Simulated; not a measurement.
# PdAu(001) (R-3m bulk, slab 12 Å thick): simulated STM, part 2 of 2

Aim: relax PdAu(001) (R-3m bulk, slab 12 Å thick), then simulate its STM images at several biases.

DFT PBE, scalar-relativistic, plane waves, PAW. The steps go on from the part before.

### Step 4. STM images

The STM signal is simulated in the Tersoff–Hamann approximation, with heights counted from the topmost nucleus.

Images at several biases, each described by its contrast.

| bias | set point (e/Å³) | corrugation | brightest over |
| --- | --- | --- | --- |
| −2.00 V | 1.3 × 10⁻³ | 19 pm | top Au atoms |
| −1.00 V | 8.9 × 10⁻⁴ | 16 pm | top Au atoms |
| −0.50 V | 3.6 × 10⁻⁴ | 15 pm | top Au atoms |
| −0.25 V | 1.9 × 10⁻⁴ | 15 pm | top Au atoms |
| +0.25 V | 1.8 × 10⁻⁴ | 16 pm | top Au atoms |
| +0.50 V | 3.2 × 10⁻⁴ | 15 pm | top Au atoms |
| +1.00 V | 9.6 × 10⁻⁴ | 13 pm | top Au atoms |
| +1.50 V | 1.8 × 10⁻³ | 13 pm | top Au atoms |

The slab has states at the Fermi level, though not all of them need reach the top face. Its work function (top face) is 5.20 eV.

Constant-current image at a set point of 1.9 × 10⁻⁵ e/Å³, bias −0.25 V (filled states), over one surface cell. Columns run along a, rows up along b; exposed atoms at Au (0.00, 0.00), Pd (0.67, 0.33).

Ten even steps from ' ' (0.00 pm) to '@' (4.50 pm):
```
@@%%##++--::....::--++##%%@@
%%##++==::..  ..::==++##%%%%
**++==::..    ..::==++**####
==--::..      ..::--==++++++
--::..        ..::----====--
....          ....::::::::::
............................
..::::::::::......      ....
----====----::..        ..::
==++++++==--::..      ..::--
**####**++==::..    ..::==++
%%%%%%##++==::......::==++##
@@@@%%##++--::....::--++##%%
@@@@%%**==--......--==**%%@@
```

The brightest spots lie over the top Au atoms; the darkest points are over hollow sites. The corrugation is 4 pm at a mean tip height of 3.5 Å. So weak a contrast depends on the k-mesh and on the tip.

Constant-current image at a set point of 5.9 × 10⁻⁵ e/Å³, bias +0.25 V (empty states), over one surface cell. Columns run along a, rows up along b; exposed atoms at Au (0.00, 0.00), Pd (0.67, 0.33).

Values in pm, 14 rows by 14 columns:
```
8.80 8.15 6.95 5.37 3.68 2.22 1.38 1.38 2.22 3.68 5.37 6.95 8.15 8.80
7.86 6.95 5.57 3.96 2.40 1.25 0.83 1.25 2.40 3.96 5.57 6.95 7.86 8.18
6.44 5.37 3.96 2.46 1.19 0.45 0.45 1.19 2.46 3.96 5.37 6.44 7.02 7.02
4.78 3.68 2.40 1.19 0.32 0.00 0.32 1.19 2.40 3.68 4.78 5.51 5.77 5.51
3.17 2.22 1.25 0.45 0.00 0.00 0.45 1.25 2.22 3.17 3.90 4.30 4.30 3.90
1.98 1.38 0.83 0.45 0.32 0.45 0.83 1.38 1.98 2.52 2.89 3.02 2.89 2.52
1.54 1.38 1.25 1.19 1.19 1.25 1.38 1.54 1.71 1.86 1.94 1.94 1.86 1.71
1.98 2.22 2.40 2.46 2.40 2.22 1.98 1.71 1.48 1.33 1.27 1.33 1.48 1.71
3.17 3.68 3.96 3.96 3.68 3.17 2.52 1.86 1.33 1.03 1.03 1.33 1.86 2.52
4.78 5.37 5.57 5.37 4.78 3.90 2.89 1.94 1.27 1.03 1.27 1.94 2.89 3.90
6.44 6.95 6.95 6.44 5.51 4.30 3.02 1.94 1.33 1.33 1.94 3.02 4.30 5.51
7.86 8.15 7.86 7.02 5.77 4.30 2.89 1.86 1.48 1.86 2.89 4.30 5.77 7.02
8.80 8.80 8.18 7.02 5.51 3.90 2.52 1.71 1.71 2.52 3.90 5.51 7.02 8.18
9.13 8.80 7.86 6.44 4.78 3.17 1.98 1.54 1.98 3.17 4.78 6.44 7.86 8.80
```

The brightest spots lie over the top Au atoms; the darkest points are over hollow sites. The corrugation is 9 pm at a mean tip height of 3.0 Å. So weak a contrast depends on the k-mesh and on the tip.

### Step 5. More from the same densities

Decay of the current with height.

Near 4 Å the plane average falls as exp(−2.52 z/Å), a factor of 12 per ångström, which gives an apparent barrier of 6.1 eV (0.952 eV Å² times the slope squared). The vacuum level lies 5.20 eV above zero bias.

Shares of each window's states by atomic plane (%), top plane first:

```csv
window (eV),states,1 Au,2 Pd,3 Au,4 Pd,5 Au,6 Pd
-2 to -1,11.15,12,21,10,22,10,25
-1 to -0.5,6.39,7,30,9,21,8,27
-0.5 to -0.25,3.42,4,19,7,24,11,35
-0.25 to +0,1.52,5,26,6,32,6,24
+0 to +0.25,0.68,7,23,6,20,6,38
+0.25 to +0.5,0.47,15,28,10,25,6,16
+0.5 to +1,0.90,15,18,14,19,11,23
+1 to +1.5,1.09,20,15,13,16,14,22
```

### Step 6. Results

This closing draws on all 2 parts.

| quantity | value |
| --- | --- |
| work function, top face | 5.20 eV |
| gap of the slab on its mesh | none (metal) |
| corrugation at −0.25 V, tip 3.5 Å up | 4 pm |
| corrugation at +0.25 V, tip 3.0 Å up | 9 pm |

At −0.25 V the brightest spots lie over the top Au atoms; the darkest points are over hollow sites. At +0.25 V the brightest spots lie over the top Au atoms; the darkest points are over hollow sites. The model has an s-wave tip and no tip-sample forces.

Cost: of two timed runs behind this (inputs of 6 atoms), the shorter needed 29 s of wall time and the longer 36 s, on one thread of AMD EPYC 9R45 (Zen 5). For example: PBE relaxation, 29 s. Launch command: `dft run input.yaml --threads 1 --pin off --max-ram 2211MiB --backend cpu --events-out ev --progress --plain --runs-dir out`. The hosts were shared with other jobs. The program was a development build.
